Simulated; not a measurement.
Clean, relaxed (010) surface of ZrSi2, space group Cmcm (No. 63) (top face towards +c; atoms held fixed, by place in the list: 1, 2, 3, 4, 5, 6):

```
CELL_PARAMETERS angstrom
3.65677 0.00000 0.00000
0.00000 3.67426 0.00000
0.00000 0.00000 31.57264
ATOMIC_POSITIONS crystal
Si 0.25000 0.50000 0.26922
Si 0.75000 0.00000 0.26943
Zr 0.75000 0.50000 0.33635
Si 0.25000 0.00000 0.35977
Si 0.75000 0.00000 0.40956
Zr 0.25000 0.50000 0.43297
Si 0.25000 0.00000 0.49992
Si 0.75000 0.50000 0.50014
Zr 0.75000 0.00000 0.56683
Si 0.25000 0.50000 0.59119
Si 0.75000 0.50000 0.64286
Zr 0.25000 0.00000 0.66154
Si 0.25000 0.50000 0.73172
Si 0.75000 0.00000 0.73134
```

All numbers below come from DFT PBEsol, scalar-relativistic, plane waves, PAW. Plane waves to 420 eV, a k mesh through Γ of 8×8×1 on the computed 14-atom cell and Gaussian smearing (0.10 eV); no spin polarisation. A dipole correction removes the field between periodic images along c.

The adsorption energy is E(slab + adsorbate) − E(slab) − E(free adsorbate, spin-polarised where open-shell). With the adsorbate the cell is lengthened along c to keep the vacuum.

Question: Si (atom) is put at the hollow (Si-Si) at (0.75, 0.50) site, one adsorbate per 13.4 Å². What structure does it relax to?

Answer: E_ads = -5.28 eV. Contacts: Si–Si 2.50 Å, Si–Si 2.50 Å.

```xyz
15
Lattice="3.6568 0.0000 0.0000 0.0000 3.6743 0.0000 0.0000 0.0000 33.5726" Properties=species:S:1:pos:R:3 pbc="T T T"
Si    0.9142    1.8371    8.5000
Si    2.7426    0.0000    8.5068
Zr    2.7426    1.8371   10.6195
Si    0.9142    0.0000   11.3589
Si    2.7426    0.0000   12.9308
Zr    0.9142    1.8371   13.6702
Si    0.9142    0.0000   15.7757
Si    2.7426    1.8371   15.7821
Zr    2.7426    0.0000   17.8966
Si    0.9142    1.8371   18.6226
Si    2.7426    1.8371   20.2003
Zr    0.9142    0.0000   20.9371
Si    0.9142    1.8371   23.0475
Si    2.7426    0.0000   23.0500
Si    2.7426    1.8371   24.7512
```

Each end is the local minimum or symmetric point that its start leads to.

The adsorbed runs have no spin polarisation, so weakly bound open-shell ends lie too high.

Cost: 4 runs of about 39 core-minutes in all, on Intel Xeon Platinum 8259CL (Skylake/Cascade Lake) (shared hosts).